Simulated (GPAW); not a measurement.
# Au (Fm-3m) in GPAW: further runs, part 2 of 2

GPAW 26.7.0. The steps go on from the part before.

## 5. Band structure, TASK, spin-orbit coupling, no magnetisation

File run.py:

```python
import numpy as np
from ase.dft.bandgap import bandgap
from ase.io import write
from ase.spacegroup import crystal
from ase.units import GPa
from gpaw import GPAW, PW
from gpaw.spinorbit import soc_eigenstates

# Au 4a
atoms = crystal(['Au'],
                basis=[[0.0, 0.0, 0.0]],
                spacegroup=225, setting=1,  # Fm-3m
                cellpar=[4.07, 4.07, 4.07, 90.0, 90.0, 90.0],
                primitive_cell=True)

calc = GPAW(mode=PW(600),
            xc='MGGA_X_TASK+LDA_C_PW',
            kpts={'size': (11, 11, 11), 'gamma': True},
            occupations={'name': 'fermi-dirac', 'width': 0.05},
            nbands=14,
            convergence={'density': 1e-05, 'energy': 1e-05},
            maxiter=150,
            txt='gpaw.txt')
atoms.calc = calc
energy = atoms.get_potential_energy()
forces = atoms.get_forces()
stress = atoms.get_stress()
calc.write('gs.gpw')
write('result.traj', atoms)
print(f'Energy: {energy:.6f} eV')
print('Forces (eV/A):')
print(forces.round(4))
print('Stress (GPa):', (stress / GPa).round(3))
print('Fermi level:', round(calc.get_fermi_level(), 4), 'eV')
print(f'Gap: {bandgap(calc)[0]:.4f} eV, direct: {bandgap(calc, direct=True)[0]:.4f} eV')

path = atoms.cell.bandpath('GXWKGLUWLK,UX', npoints=80, eps=1e-4)
bs_calc = calc.fixed_density(kpts=path, symmetry='off', nbands=21,
                             convergence={'bands': 'CBM+6.0', 'eigenstates': 1e-6}, txt='bands.txt')
bs = bs_calc.band_structure()
bs.write('bs.json')
print(f'Gap on the path: {bandgap(bs_calc)[0]:.4f} eV')

soc = soc_eigenstates(bs_calc, theta=0, phi=0, ignore_xc_potential=True)
np.savetxt('soc_bands.dat', soc.eigenvalues(), fmt='%.4f')
mesh = soc_eigenstates('gs.gpw', theta=0, phi=0, ignore_xc_potential=True)
np.savetxt('soc_mesh.dat', mesh.eigenvalues(), fmt='%.4f')
print('Fermi level with spin-orbit coupling:', round(mesh.fermi_level, 4), 'eV')
```

Launch:

```
> OMP_NUM_THREADS=1 python run.py
```

Results (log left out):

| Quantity | Value |
| --- | --- |
| Free energy | 58.8066 eV |
| Pressure | 13.0 GPa |
| Band gap along the path | none (metal or under the smearing width) |

Levels at the corners of the path, in eV from the Fermi level:
| point | band 6 | band 7 | band 8 | band 9 | band 10 | band 11 | band 12 | band 13 | band 14 |
| --- | --- | --- | --- | --- | --- | --- | --- | --- | --- |
| Γ | -6.08 | -4.82 | -4.82 | -3.53 | -3.53 | -3.53 | -3.53 | 17.28 | 17.28 |
| X | -2.77 | -2.52 | -2.52 | -1.44 | -1.44 | 0.97 | 0.97 | 6.22 | 6.22 |
| W | -5.77 | -3.76 | -3.76 | -2.04 | -2.04 | 5.12 | 5.12 | 5.99 | 5.99 |
| K | -4.56 | -3.51 | -3.51 | -2.38 | -2.38 | 4.07 | 4.07 | 5.12 | 5.12 |
| Γ | -6.08 | -4.82 | -4.82 | -3.53 | -3.53 | -3.53 | -3.53 | 17.28 | 17.28 |
| L | -4.98 | -2.81 | -2.81 | -2.06 | -2.06 | -1.09 | -1.09 | 3.25 | 3.25 |
| U | -4.56 | -3.51 | -3.51 | -2.38 | -2.38 | 4.07 | 4.07 | 5.12 | 5.12 |
| W | -5.77 | -3.76 | -3.76 | -2.04 | -2.04 | 5.12 | 5.12 | 5.99 | 5.99 |
| L | -4.98 | -2.81 | -2.81 | -2.06 | -2.06 | -1.09 | -1.09 | 3.25 | 3.25 |
| K | -4.56 | -3.51 | -3.51 | -2.38 | -2.38 | 4.07 | 4.07 | 5.12 | 5.12 |
| U | -4.56 | -3.51 | -3.51 | -2.38 | -2.38 | 4.07 | 4.07 | 5.12 | 5.12 |
| X | -2.77 | -2.52 | -2.52 | -1.44 | -1.44 | 0.97 | 0.97 | 6.22 | 6.22 |

Caveat: with this Au data set, volumes or pressures lay over 1.5 % or 2 GPa off other programs in two to four cells of ten; spin-orbit coupling was added after a scalar SCF, so levels and gaps hold it while energy, forces, pressure and moments don't; this program's spin-orbit splittings come out too wide for heavy elements; the PAW data sets were made with another functional, which shifts forces and pressure a little.

## 6. Equation of state, RPBE+D3(BJ)

File run.py:

```python
import spglib
from ase import Atoms
from ase.calculators.mixing import SumCalculator
from ase.eos import EquationOfState
from ase.io import Trajectory, read
from ase.units import GPa
from dftd3.ase import DFTD3
from gpaw import GPAW, PW

atoms = read('Au.cif')
cell, positions, numbers = spglib.find_primitive(
    (atoms.cell[:], atoms.get_scaled_positions(), atoms.numbers), symprec=1e-4)
atoms = Atoms(numbers, cell=cell, scaled_positions=positions, pbc=True)

traj = Trajectory('eos.traj', 'w')
volumes, energies = [], []
for x in [0.94, 0.96, 0.98, 1.0, 1.02, 1.04, 1.06]:
    a = atoms.copy()
    a.set_cell(atoms.cell * x**(1 / 3), scale_atoms=True)
    calc = GPAW(mode=PW(600),
                xc='RPBE',
                kpts={'size': (11, 11, 11), 'gamma': True},
                occupations={'name': 'fermi-dirac', 'width': 0.05},
                nbands=14,
                convergence={'density': 1e-05, 'energy': 1e-05},
                maxiter=150,
                txt=f'eos-{x:.2f}.txt')
    a.calc = SumCalculator([calc, DFTD3(method='rpbe', damping='d3bj')])
    energies.append(a.get_potential_energy())
    volumes.append(a.get_volume())
    p = -a.get_stress()[:3].mean() / GPa
    calc.write(f'eos-{x:.2f}.gpw')
    traj.write(a)
    print(f'{x:.2f} {volumes[-1]:10.4f} A^3 {energies[-1]:14.6f} eV {p:9.3f} GPa', flush=True)

v0, e0, B = EquationOfState(volumes, energies, eos='birchmurnaghan').fit()
print(f'V0 = {v0:.4f} A^3, E0 = {e0:.6f} eV, B0 = {B / GPa:.2f} GPa')
```

File Au.cif:

```cif
data_Au
_cell_length_a 4.07000000
_cell_length_b 4.07000000
_cell_length_c 4.07000000
_cell_angle_alpha 90.00000000
_cell_angle_beta 90.00000000
_cell_angle_gamma 90.00000000
_space_group_name_H-M_alt 'Fm-3m'
_space_group_name_Hall '-F 4 2 3'
_space_group_IT_number 225
loop_
_space_group_symop_operation_xyz
'x,y,z'
'-x,-y,-z'
'-y,x,z'
'y,-x,-z'
'-x,-y,z'
'x,y,-z'
'y,-x,z'
'-y,x,-z'
'x,-y,-z'
'-x,y,z'
'-y,-x,-z'
'y,x,z'
'-x,y,-z'
'x,-y,z'
'y,x,-z'
'-y,-x,z'
'z,x,y'
'-z,-x,-y'
'z,-y,x'
'-z,y,-x'
'z,-x,-y'
'-z,x,y'
'z,y,-x'
'-z,-y,x'
'-z,x,-y'
'z,-x,y'
'-z,-y,-x'
'z,y,x'
'-z,-x,y'
'z,x,-y'
'-z,y,x'
'z,-y,-x'
'y,z,x'
'-y,-z,-x'
'x,z,-y'
'-x,-z,y'
'-y,z,-x'
'y,-z,x'
'-x,z,y'
'x,-z,-y'
'-y,-z,x'
'y,z,-x'
'-x,-z,-y'
'x,z,y'
'y,-z,-x'
'-y,z,x'
'x,-z,y'
'-x,z,-y'
'x,y+1/2,z+1/2'
'-x,-y+1/2,-z+1/2'
'-y,x+1/2,z+1/2'
[... 62 lines left out ...]
'-z+1/2,-x,-y+1/2'
'z+1/2,-y,x+1/2'
'-z+1/2,y,-x+1/2'
'z+1/2,-x,-y+1/2'
'-z+1/2,x,y+1/2'
'z+1/2,y,-x+1/2'
'-z+1/2,-y,x+1/2'
'-z+1/2,x,-y+1/2'
'z+1/2,-x,y+1/2'
'-z+1/2,-y,-x+1/2'
'z+1/2,y,x+1/2'
'-z+1/2,-x,y+1/2'
'z+1/2,x,-y+1/2'
'-z+1/2,y,x+1/2'
'z+1/2,-y,-x+1/2'
'y+1/2,z,x+1/2'
'-y+1/2,-z,-x+1/2'
'x+1/2,z,-y+1/2'
'-x+1/2,-z,y+1/2'
'-y+1/2,z,-x+1/2'
'y+1/2,-z,x+1/2'
'-x+1/2,z,y+1/2'
'x+1/2,-z,-y+1/2'
'-y+1/2,-z,x+1/2'
'y+1/2,z,-x+1/2'
'-x+1/2,-z,-y+1/2'
'x+1/2,z,y+1/2'
'y+1/2,-z,-x+1/2'
'-y+1/2,z,x+1/2'
'x+1/2,-z,y+1/2'
'-x+1/2,z,-y+1/2'
'x+1/2,y+1/2,z'
'-x+1/2,-y+1/2,-z'
'-y+1/2,x+1/2,z'
'y+1/2,-x+1/2,-z'
'-x+1/2,-y+1/2,z'
'x+1/2,y+1/2,-z'
'y+1/2,-x+1/2,z'
'-y+1/2,x+1/2,-z'
'x+1/2,-y+1/2,-z'
'-x+1/2,y+1/2,z'
'-y+1/2,-x+1/2,-z'
'y+1/2,x+1/2,z'
'-x+1/2,y+1/2,-z'
'x+1/2,-y+1/2,z'
'y+1/2,x+1/2,-z'
'-y+1/2,-x+1/2,z'
'z+1/2,x+1/2,y'
'-z+1/2,-x+1/2,-y'
'z+1/2,-y+1/2,x'
'-z+1/2,y+1/2,-x'
'z+1/2,-x+1/2,-y'
'-z+1/2,x+1/2,y'
'z+1/2,y+1/2,-x'
'-z+1/2,-y+1/2,x'
'-z+1/2,x+1/2,-y'
'z+1/2,-x+1/2,y'
'-z+1/2,-y+1/2,-x'
'z+1/2,y+1/2,x'
'-z+1/2,-x+1/2,y'
'z+1/2,x+1/2,-y'
'-z+1/2,y+1/2,x'
'z+1/2,-y+1/2,-x'
'y+1/2,z+1/2,x'
'-y+1/2,-z+1/2,-x'
'x+1/2,z+1/2,-y'
'-x+1/2,-z+1/2,y'
'-y+1/2,z+1/2,-x'
'y+1/2,-z+1/2,x'
'-x+1/2,z+1/2,y'
'x+1/2,-z+1/2,-y'
'-y+1/2,-z+1/2,x'
'y+1/2,z+1/2,-x'
'-x+1/2,-z+1/2,-y'
'x+1/2,z+1/2,y'
'y+1/2,-z+1/2,-x'
'-y+1/2,z+1/2,x'
'x+1/2,-z+1/2,y'
'-x+1/2,z+1/2,-y'
loop_
_atom_site_label
_atom_site_type_symbol
_atom_site_symmetry_multiplicity
_atom_site_Wyckoff_symbol
_atom_site_fract_x
_atom_site_fract_y
_atom_site_fract_z
_atom_site_occupancy
Au1 Au 4 a 0.0000000000 0.0000000000 0.0000000000 1
```

Potentials or basis: the program's PAW data sets (release 1.2.1) made for this functional, pw.

Launch:

```
> OMP_NUM_THREADS=1 python run.py
```

The run converged. Its results:

```yaml
Equilibrium_volume: "15.20 Å³/atom (rough: see the caveat)"
Bulk_modulus: 302 GPa (rough)
```

Energy against volume, from the lowest point:
| volume (Å³/atom) | energy (meV/atom) |
| --- | --- |
| 15.843 | 0.00 |
| 16.181 | 28.38 |
| 16.518 | 65.99 |
| 16.855 | 111.47 |
| 17.192 | 163.71 |
| 17.529 | 221.74 |
| 17.866 | 284.68 |

Caveat: with this Au data set, volumes or pressures lay over 1.5 % or 2 GPa off other programs in two to four cells of ten; the minimum lies near or beyond the end of the volumes run.

## 7. The runs side by side

| task | level | potentials or basis | spin | eigensolver | band path | band points | spin axis theta (degrees) | spin axis phi (degrees) | pressure (GPa) |
| --- | --- | --- | --- | --- | --- | --- | --- | --- | --- |
| equation of state | PBE | PAW data sets generated in the run's folder for this functional, pw | off | - | - | - | - | - | - |
| equation of state | SCAN | GPAW PAW data sets (gpaw-data 1.2.1), pw | off | - | - | - | - | - | - |
| band structure | revTPSS | GPAW PAW data sets (gpaw-data 1.2.1), pw | SOC, no magnetisation | davidson | GXWKGLUWLK,UX | 80 | 0 | 0 | 3.3 |
| band structure | TASK | GPAW PAW data sets (gpaw-data 1.2.1), pw | SOC, no magnetisation | - | GXWKGLUWLK,UX | 80 | 0 | 0 | 13.0 |
| equation of state | RPBE+D3(BJ) | the program's PAW data sets (release 1.2.1) made for this functional, pw | off | - | - | - | - | - | - |

Alike in all rows: cell as given; k mesh 11 × 11 × 11; cutoff (eV) 600; smearing fermi-dirac 0.05 eV.

Caveats: with this Au data set, volumes or pressures lay over 1.5 % or 2 GPa off other programs in two to four cells of ten; the PAW data sets were made with another functional, which shifts forces and pressure a little (some runs); the minimum lies near or beyond the end of the volumes run (some runs); spin-orbit coupling was added after a scalar SCF, so levels and gaps hold it while energy, forces, pressure and moments don't (some runs); this program's spin-orbit splittings come out too wide for heavy elements (some runs).

Absolute energies hang on the potentials; compare differences alone.
